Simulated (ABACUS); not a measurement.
# NiO2 (R-3m) in ABACUS: further runs

The runs below take NiO2 through equation of state, with PBE.

Everything below comes from runs of ABACUS 3.10.1. Logs are shortened: lines on timing, memory, paths and dates and some standing lists are left out, and cuts for length are marked.

## Step 1: The crystal as given

The structure is trigonal, space group R-3m (No. 166). Conventional cell: a = 2.804 Å, b = 2.804 Å, c = 20.923 Å, α = 90.00°, β = 90.00°, γ = 120.00°. Ni (site symmetry -3m) is surrounded by 6 O at 1.88 Å. O (site symmetry 3m) is surrounded by 3 Ni at 1.88 Å.

The cell comes from a database or a generator and needn't be the stable form of this composition.

## Step 2: Equation of state, PBE, collinear spin, ferromagnetic start, 14.88 Å³/atom (volume scaled by 0.94)

Input file INPUT:

```
INPUT_PARAMETERS
suffix              NiO2
calculation         scf
basis_type          lcao
pseudo_dir          ./
orbital_dir         ./
symmetry            1
dft_functional      pbe
ecutwfc             100
pseudo_rcut         10
nspin               2
nbands              18
ks_solver           genelpa
smearing_method     fd
smearing_sigma      0.00367493
scf_thr             1e-07
scf_nmax            100
mixing_type         broyden
mixing_beta         0.4
cal_force           1
cal_stress          1
out_mul             1
```

Input file STRU:

```
ATOMIC_SPECIES
Ni 58.6934 Ni.upf
O 15.9990 O.upf

NUMERICAL_ORBITAL
Ni_confined-atom_7au_2s1p1d.orb
O_confined-atom_6au_1s1p.orb

LATTICE_CONSTANT
1.8897261246

LATTICE_VECTORS
1.3735059906 0.7929940534 6.8319222610
-1.3735059906 0.7929940534 6.8319222610
0.0000000000 -1.5859881068 6.8319222610

ATOMIC_POSITIONS
Direct

Ni
0.0
1
0.0000000000 0.0000000000 0.0000000000 1 1 1 mag 1

O
0.0
2
0.3787890000 0.3787890000 0.3787890000 1 1 1 mag 0
0.6212110000 0.6212110000 0.6212110000 1 1 1 mag 0
```

Input file KPT:

```
K_POINTS
0
Gamma
11 11 11 0 0 0
```

Potentials or basis: PseudoDojo NC SR 0.4.1 PBE standard, SZ LCAO (the cutoffs set its grid).

The run is started by

```sh
$ OMP_NUM_THREADS=1 mpirun -np 4 abacus > log
```

running log:

```text
ABACUS v3.10.1

               Atomic-orbital Based Ab-initio Computation at UStc

 ------------------------------------------------------------------------------------

 READING GENERAL INFORMATION
                           global_out_dir = OUT.NiO2/
                           global_in_card = INPUT
                               pseudo_dir = ./
                              orbital_dir = ./
                                    DSIZE = 4
                                    GSIZE = 1
[... 5 lines left out ...]

 READING ATOM TYPE 1
                               atom label = Ni
                      L=0, number of zeta = 2
                      L=1, number of zeta = 1
                      L=2, number of zeta = 1
             number of atom for this type = 1
               magnetization of element 1 = 1

 READING ATOM TYPE 2
                               atom label = O
                      L=0, number of zeta = 1
                      L=1, number of zeta = 1
             number of atom for this type = 2
               magnetization of element 2 = 0

                        TOTAL ATOM NUMBER = 3
DIRECT COORDINATES
    atom                   x                   y                   z     mag                  vx                  vy                  vz
taud_Ni1            0.0000000000        0.0000000000        0.0000000000  1.0000        0.0000000000        0.0000000000        0.0000000000
taud_O1            0.3787890000        0.3787890000        0.3787890000  0.0000        0.0000000000        0.0000000000        0.0000000000
taud_O2            0.6212110000        0.6212110000        0.6212110000  0.0000        0.0000000000        0.0000000000        0.0000000000

                          Volume (Bohr^3) = 301.295
                             Volume (A^3) = 44.6472

 Lattice vectors: (Cartesian coordinate: in unit of a_0)
             +1.37351           +0.792994            +6.83192
             -1.37351           +0.792994            +6.83192
                   +0            -1.58599            +6.83192
 Reciprocal vectors: (Cartesian coordinate: in unit of 2 pi/a_0)
            +0.364032           +0.210174          +0.0487906
            -0.364032           +0.210174          +0.0487906
                   +0           -0.420348          +0.0487906
 The esolver type has been set to : ksdft_lcao

                PAO radial cut off (Bohr) = 10

 Read in pseudopotential file is Ni.upf
                     pseudopotential type = NC
          exchange-correlation functional = PBE
                 nonlocal core correction = 1
                        valence electrons = 18
                                     lmax = 2
                           number of zeta = 4
[... 7 lines left out ...]
                PAO radial cut off (Bohr) = 10

 Read in pseudopotential file is O.upf
                     pseudopotential type = NC
          exchange-correlation functional = PBE
                 nonlocal core correction = 1
                        valence electrons = 6
                                     lmax = 2
                           number of zeta = 2
                     number of projectors = 5
                           L of projector = 0
                           L of projector = 0
                           L of projector = 1
                           L of projector = 1
                           L of projector = 2
     initial pseudo atomic orbital number = 18
 The readin total magnetization is 1

 SETUP THE ELECTRONS NUMBER
            electron number of element Ni = 18
      total electron number of element Ni = 18
             electron number of element O = 6
       total electron number of element O = 12
            AUTOSET number of electrons:  = 30
                           occupied bands = 15
                                   NLOCAL = 18
                                   NBANDS = 18
                                   NBANDS = 18
                                   NLOCAL = 18

[... 49 lines left out ...]

 SETUP SEARCHING RADIUS FOR PROGRAM TO SEARCH ADJACENT ATOMS
                  longest orb rcut (Bohr) = 7
   longest nonlocal projector rcut (Bohr) = 1.7
                     search radius (Bohr) = 17.4
              searching radius is (Bohr)) = 17.4
         searching radius unit is (Bohr)) = 1.89
                         PeriodicBoundary = 1
                        Radius(unit:lat0) = 9.21
                                   glayer = [ 5, 5, 5 ]
                             glayer_minus = [ 4, 4, 4 ]

Find the coordinate range of the input atom(unit:lat0).
                                  min_tau = [ -11, -12.7, -82 ]
                                  max_tau = [ 11, 12.7, 94.7 ]
                                BoxNumber = [ 9, 9, 9 ]

 SETUP EXTENDED REAL SPACE GRID FOR GRID INTEGRATION
                          real space grid = [ 90, 90, 90 ]
                 big cell numbers in grid = [ 30, 30, 30 ]
             meshcell numbers in big cell = [ 3, 3, 3 ]
                        extended fft grid = [ 48, 48, 48 ]
                dimension of extened grid = [ 127, 127, 127 ]
                            UnitCellTotal = 125

              Atom number in sub-FFT-grid = 3
    Local orbitals number in sub-FFT-grid = 18
                                ParaV.nnr = 2771
                                 init_chg = atomic

 LCAO ALGORITHM --------------- ION=   1  ELEC=   1--------------------------------
          total magnetism (Bohr mag/cell) = 3.81355e-05
       absolute magnetism (Bohr mag/cell) = 0.216884
                        nelec for spin up = 15
                      nelec for spin down = 15
[... 256 lines left out ...]
 Density error is 5.54268024566e-08
----------------------------------------------------------
     Energy           Rydberg                 eV
----------------------------------------------------------
 E_KohnSham     -401.2273651288      -5458.9783592788
 E_KS(sigma->0) -401.2273650957      -5458.9783588274
 E_Harris       -401.2273619849      -5458.9783165029
 E_band         -45.6458568836       -621.0437437099
 E_one_elec     -610.0473087055      -8300.1194479600
 E_Hartree      314.0546091165       4272.9321671476
 E_xc           -60.0913230851       -817.5843943163
 E_Ewald        -45.1433423884       -614.2066832473
 E_entropy(-TS) -0.0000000664        -0.0000009028
 E_descf        0.0000000000         0.0000000000
 E_exx          0.0000000000         0.0000000000
 E_Fermi        0.3177581307         4.3233211631
----------------------------------------------------------

 charge density convergence is achieved
 final etot is -5458.9783593 eV
 EFERMI = 4.3233211631 eV

 STATE ENERGY(eV) AND OCCUPATIONS    NSPIN == 2
SPIN UP :
 1/146 kpoint (Cartesian) = 0.0000 0.0000 0.0000 (1286 pws)
       1       -100.549    0.000751315
       2       -61.1868    0.000751315
       3       -61.1868    0.000751315
       4       -60.7984    0.000751315
       5       -17.1351    0.000751315
       6       -13.7320    0.000751315
[... 98 lines left out ...]
       5       -14.7858     0.00450789
       6       -14.3804     0.00450789
[... 10 lines left out ...]
      17        6.11183    1.31568e-18
      18        18.2282        0.00000

[... levels at 286 further k points ...]

-------------------------------------------------
 Total Magnetism (uB)
-------------------------------------------------
                        Ni1        -0.0000000100
                         O1         0.0000000050
                         O2         0.0000000050
-------------------------------------------------

 correction force for each atom along direction 1 is -2.88959e-14
 correction force for each atom along direction 2 is -1.82125e-13
 correction force for each atom along direction 3 is 5.29461e-14
------------------------------------------------------------------------------------------
 TOTAL-FORCE (eV/Angstrom)
------------------------------------------------------------------------------------------
                       Ni1         0.0000000000         0.0000000000         0.0000000000
                        O1         0.0000000000         0.0000000000         1.5957062157
                        O2         0.0000000000         0.0000000000        -1.5957062157
------------------------------------------------------------------------------------------

----------------------------------------------------------------
 TOTAL-STRESS (KBAR)
----------------------------------------------------------------
       325.9451167691        -0.0000000000         0.0000000000
         0.0000000000       325.9451167744         0.0000000000
         0.0000000000        -0.0000000000       106.5990425397
----------------------------------------------------------------
 TOTAL-PRESSURE: 252.829759 KBAR

 --------------------------------------------
 !FINAL_ETOT_IS -5458.9783592788089663 eV
 --------------------------------------------
```

Run time: 25 s. Hardware: 4 MPI ranks of INTEL XEON PLATINUM 8581C at 2.30GHz (Emerald Rapids), shared host; peak memory 0.84 GiB.

These settings aren't checked as converged: the numbers below hold their error.

What came out:

```yaml
Free_energy: -5458.9784 eV
Pressure: 25.3 GPa
Largest_force: 1.596 eV/Å
Band_gap_on_the_k_mesh: 1.23 eV, indirect (least direct gap 1.61 eV)
Net_moment: 0.00 μB per cell
Absolute_moment: 0.00 μB per cell
Mulliken_charges: Ni +1.21; O -0.60 e
```

Caveat: the atomic orbitals were generated for these runs and aren't a published set; Mulliken charges move with the basis; an odd mesh through Γ misses points on the zone boundary, where band edges often lie; the basis of atomic orbitals isn't converged, which shifts pressures, moduli and gaps; forces of over 1 eV/Å show positions far from the minimum, so gaps and moduli don't describe the material at rest.

## Step 3: Equation of state, PBE, collinear spin, ferromagnetic start, 15.20 Å³/atom (volume scaled by 0.96)

INPUT is that of step 2.

Edit STRU of step 2 so:

```diff
@@ -12,5 +12,5 @@
 LATTICE_VECTORS
-1.3735059906 0.7929940534 6.8319222610
--1.3735059906 0.7929940534 6.8319222610
-0.0000000000 -1.5859881068 6.8319222610
+1.3831788867 0.7985787026 6.8800359748
+-1.3831788867 0.7985787026 6.8800359748
+0.0000000000 -1.5971574051 6.8800359748
```

KPT is that of step 2.

Potentials or basis: PseudoDojo NC SR 0.4.1 PBE standard, SZ LCAO (the cutoffs set its grid).

The run is started by

```sh
$ OMP_NUM_THREADS=1 mpirun -np 4 abacus > log
```

It took 25 s on 4 MPI ranks of INTEL XEON PLATINUM 8581C at 2.30GHz (Emerald Rapids), shared host; peak memory 0.84 GiB.

These settings aren't checked as converged: the numbers below hold their error.

Results:

| Item | Value |
| --- | --- |
| Free energy | -5459.1163 eV |
| Pressure | 21.3 GPa |
| Largest force | 1.251 eV/Å |
| Band gap on the k mesh | 1.21 eV, indirect (least direct gap 1.57 eV) |
| Net moment | 0.00 μB per cell |
| Absolute moment | 0.00 μB per cell |
| Mulliken charges | Ni +1.20; O -0.60 e |

Caveat: the atomic orbitals were generated for these runs and aren't a published set; Mulliken charges move with the basis; an odd mesh through Γ misses points on the zone boundary, where band edges often lie; the basis of atomic orbitals isn't converged, which shifts pressures, moduli and gaps; forces of over 1 eV/Å show positions far from the minimum, so gaps and moduli don't describe the material at rest.

## Step 4: Equation of state, PBE, collinear spin, ferromagnetic start, 15.52 Å³/atom (volume scaled by 0.98)

INPUT is that of step 3.

Edit STRU of step 3 so:

```diff
@@ -12,5 +12,5 @@
 LATTICE_VECTORS
-1.3831788867 0.7985787026 6.8800359748
--1.3831788867 0.7985787026 6.8800359748
-0.0000000000 -1.5971574051 6.8800359748
+1.3927183529 0.8040863159 6.9274859982
+-1.3927183529 0.8040863159 6.9274859982
+0.0000000000 -1.6081726319 6.9274859982
```

KPT is that of step 3.

The run is started by

```sh
$ OMP_NUM_THREADS=1 mpirun -np 4 abacus > log
```

Wall time 24 s (4 MPI ranks of INTEL XEON PLATINUM 8581C at 2.30GHz (Emerald Rapids), shared host); peak memory 0.84 GiB.

The run converged, but some of its settings lie outside the range that counts as converged, so its numbers aren't taken as properties of the crystal.

What came out:

```
Free energy            : -5459.2317 eV
Pressure               : 17.7 GPa
Largest force          : 0.934 eV/Å
Band gap on the k mesh : 1.18 eV, indirect (least direct gap 1.52 eV)
Net moment             : 0.00 μB per cell
Absolute moment        : 0.00 μB per cell
Mulliken charges       : Ni +1.19; O -0.59 e
```

Caveat: the atomic orbitals were generated for these runs and aren't a published set; Mulliken charges move with the basis; an odd mesh through Γ misses points on the zone boundary, where band edges often lie; the basis of atomic orbitals isn't converged, which shifts pressures, moduli and gaps.

## Step 5: Equation of state, PBE, collinear spin, ferromagnetic start, 15.83 Å³/atom

INPUT is that of step 4.

Edit STRU of step 4 so:

```diff
@@ -12,5 +12,5 @@
 LATTICE_VECTORS
-1.3927183529 0.8040863159 6.9274859982
--1.3927183529 0.8040863159 6.9274859982
-0.0000000000 -1.6081726319 6.9274859982
+1.4021288975 0.8095194964 6.9742947559
+-1.4021288975 0.8095194964 6.9742947559
+0.0000000000 -1.6190389928 6.9742947559
```

KPT is that of step 4.

The run is started by

```sh
$ OMP_NUM_THREADS=1 mpirun -np 4 abacus > log
```

It took 24 s on 4 MPI ranks of INTEL XEON PLATINUM 8581C at 2.30GHz (Emerald Rapids), shared host; peak memory 0.84 GiB.

These settings aren't checked as converged: the numbers below hold their error.

What came out:

```yaml
Free_energy: -5459.3270 eV
Pressure: 14.5 GPa
Largest_force: 0.641 eV/Å
Band_gap_on_the_k_mesh: 1.16 eV, indirect (least direct gap 1.48 eV)
Net_moment: 0.00 μB per cell
Absolute_moment: 0.00 μB per cell
Mulliken_charges: Ni +1.18; O -0.59 e
```

Caveat: the atomic orbitals were generated for these runs and aren't a published set; Mulliken charges move with the basis; an odd mesh through Γ misses points on the zone boundary, where band edges often lie; the basis of atomic orbitals isn't converged, which shifts pressures, moduli and gaps.

## Step 6: Equation of state, PBE, collinear spin, ferromagnetic start, 16.15 Å³/atom (volume scaled by 1.02)

INPUT is that of step 5.

Edit STRU of step 5 so:

```diff
@@ -12,5 +12,5 @@
 LATTICE_VECTORS
-1.4021288975 0.8095194964 6.9742947559
--1.4021288975 0.8095194964 6.9742947559
-0.0000000000 -1.6190389928 6.9742947559
+1.4114147900 0.8148807089 7.0204834845
+-1.4114147900 0.8148807089 7.0204834845
+0.0000000000 -1.6297614178 7.0204834845
```

KPT is that of step 5.

Potentials or basis: PseudoDojo NC SR 0.4.1 PBE standard, SZ LCAO (the cutoffs set its grid).

The run is started by

```sh
$ OMP_NUM_THREADS=1 mpirun -np 4 abacus > log
```

Wall time 24 s (4 MPI ranks of INTEL XEON PLATINUM 8581C at 2.30GHz (Emerald Rapids), shared host); peak memory 0.84 GiB.

These settings aren't checked as converged: the numbers below hold their error.

Results:

```
Free energy            : -5459.4039 eV
Pressure               : 11.5 GPa
Largest force          : 0.371 eV/Å
Band gap on the k mesh : 1.14 eV, indirect (least direct gap 1.45 eV)
Net moment             : 0.00 μB per cell
Absolute moment        : 0.00 μB per cell
Mulliken charges       : Ni +1.17; O -0.59 e
```

Caveat: the atomic orbitals were generated for these runs and aren't a published set; Mulliken charges move with the basis; an odd mesh through Γ misses points on the zone boundary, where band edges often lie; the basis of atomic orbitals isn't converged, which shifts pressures, moduli and gaps.

## Step 7: Equation of state, PBE, collinear spin, ferromagnetic start, 16.47 Å³/atom (volume scaled by 1.04)

INPUT is that of step 6.

Edit STRU of step 6 so:

```diff
@@ -12,5 +12,5 @@
 LATTICE_VECTORS
-1.4114147900 0.8148807089 7.0204834845
--1.4114147900 0.8148807089 7.0204834845
-0.0000000000 -1.6297614178 7.0204834845
+1.4205800779 0.8201722904 7.0660723170
+-1.4205800779 0.8201722904 7.0660723170
+0.0000000000 -1.6403445807 7.0660723170
```

KPT is that of step 6.

The run is started by

```sh
$ OMP_NUM_THREADS=1 mpirun -np 4 abacus > log
```

It took 24 s on 4 MPI ranks of INTEL XEON PLATINUM 8581C at 2.30GHz (Emerald Rapids), shared host; peak memory 0.84 GiB.

These settings aren't checked as converged: the numbers below hold their error.

Results:

| Property | Result |
| --- | --- |
| Free energy | -5459.4644 eV |
| Pressure | 8.9 GPa |
| Largest force | 0.121 eV/Å |
| Band gap on the k mesh | 1.12 eV, indirect (least direct gap 1.41 eV) |
| Net moment | 0.00 μB per cell |
| Absolute moment | 0.00 μB per cell |
| Mulliken charges | Ni +1.16; O -0.58 e |

Caveat: the atomic orbitals were generated for these runs and aren't a published set; Mulliken charges move with the basis; an odd mesh through Γ misses points on the zone boundary, where band edges often lie; the basis of atomic orbitals isn't converged, which shifts pressures, moduli and gaps.

## Step 8: Equation of state, PBE, collinear spin, ferromagnetic start, 16.78 Å³/atom (volume scaled by 1.06)

INPUT is that of step 7.

Edit STRU of step 7 so:

```diff
@@ -12,5 +12,5 @@
 LATTICE_VECTORS
-1.4205800779 0.8201722904 7.0660723170
--1.4205800779 0.8201722904 7.0660723170
-0.0000000000 -1.6403445807 7.0660723170
+1.4296286026 0.8253964585 7.1110803605
+-1.4296286026 0.8253964585 7.1110803605
+0.0000000000 -1.6507929171 7.1110803605
```

KPT is that of step 7.

The run is started by

```sh
$ OMP_NUM_THREADS=1 mpirun -np 4 abacus > log
```

It took 23 s on 4 MPI ranks of INTEL XEON PLATINUM 8581C at 2.30GHz (Emerald Rapids), shared host; peak memory 0.88 GiB.

The run converged, but some of its settings lie outside the range that counts as converged, so its numbers aren't taken as properties of the crystal.

Results:

| Property | Result |
| --- | --- |
| Free energy | -5459.5098 eV |
| Pressure | 6.5 GPa |
| Largest force | 0.109 eV/Å |
| Band gap on the k mesh | 1.10 eV, indirect (least direct gap 1.38 eV) |
| Net moment | 0.00 μB per cell |
| Absolute moment | 0.00 μB per cell |
| Mulliken charges | Ni +1.15; O -0.58 e |

Caveat: the atomic orbitals were generated for these runs and aren't a published set; Mulliken charges move with the basis; an odd mesh through Γ misses points on the zone boundary, where band edges often lie; the basis of atomic orbitals isn't converged, which shifts pressures, moduli and gaps.

## Step 9: Equation of state, PBE, collinear spin, ferromagnetic start

Potentials or basis: PseudoDojo NC SR 0.4.1 PBE standard, SZ LCAO (the cutoffs set its grid).

No new run: the results of the series are fitted here.

The run converged, but some of its settings lie outside the range that counts as converged, so its numbers aren't taken as properties of the crystal.

What came out:

```
Equilibrium volume                        : 17.83 Å³/atom (rough: see the caveat)
Bulk modulus at fixed shape and positions : 93 GPa (rough)
```

Caveat: the atomic orbitals were generated for these runs and aren't a published set; the minimum lies near or beyond the end of the volumes run; the cell was scaled at fixed shape and fractional positions, which overstates the stiffness of a crystal with free parameters, most of all of layers and chains; the basis of atomic orbitals isn't converged, which shifts pressures, moduli and gaps.
